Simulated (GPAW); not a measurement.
The system is Te2Mo.

```
Te Mo
1.0
     3.51820    0.00000    0.00000
    -1.75910    3.04685    0.00000
     0.00000    0.00000   13.97360
Te Mo
4 2
Direct
  0.66667 0.33333 0.37900
  0.33333 0.66667 0.87900
  0.66667 0.33333 0.12100
  0.33333 0.66667 0.62100
  0.66667 0.33333 0.75000
  0.33333 0.66667 0.25000
```

```yaml
Program: GPAW 26.7.0
Task: relaxation of cell and atoms
Functional: LDA
Potentials_or_basis: the program's PAW data sets (release 1.2.1) made for this functional
Cutoff: 600 eV
Basis: pw
k_mesh: 5 × 5 × 2
Occupations: fermi-dirac, width 0.05 eV
Spin: no spin polarisation
```

At the start: pressure -3.8 GPa; volume 24.96 Å³/atom.

**Question.** Where does the relaxation end?

**Answer.** Over 11 steps the energy falls by 12.0 meV/atom and the volume is 23.70 Å³/atom (-5.1 %); space group P6_3/mmc (No. 194, to 0.05 Å).

Step by step:
```csv
step,energy change (eV),largest force (eV/Å),pressure (GPa),volume (Å³)
1,0.0000,0.3915,-3.81,149.79
2,-0.0208,0.2592,-3.09,149.16
3,-0.0492,0.1592,-0.72,147.04
4,-0.0515,0.1493,-0.69,146.84
5,-0.0678,0.0191,-0.05,143.75
6,-0.0679,0.0157,-0.08,143.78
7,-0.0694,0.0136,-0.34,143.81
8,-0.0707,0.0289,-0.41,143.42
9,-0.0716,0.0242,-0.26,142.65
10,-0.0718,0.0078,-0.07,142.29
11,-0.0718,0.0001,0.00,142.22
```

Final structure:
```yaml
crystal:
  lattice:
    - [3.46635, 0.00000, 0.00000]
    - [-1.73317, 3.00195, 0.00000]
    - [0.00000, 0.00000, 13.66771]
  atoms:
    - { symbol: Te, position: [0.66667, 0.33333, 0.38095] }
    - { symbol: Te, position: [0.33333, 0.66667, 0.88095] }
    - { symbol: Te, position: [0.66667, 0.33333, 0.11905] }
    - { symbol: Te, position: [0.33333, 0.66667, 0.61905] }
    - { symbol: Mo, position: [0.66667, 0.33333, 0.75000] }
    - { symbol: Mo, position: [0.33333, 0.66667, 0.25000] }
```

Caveat: the k mesh is coarse; the real-space grid changes only in steps as the cell moves.

Cost: the LDA cell relaxation behind this (6 atoms in its input) needed 6.3 min of wall time on one thread of Arm Neoverse V2. The host was shared with other jobs.
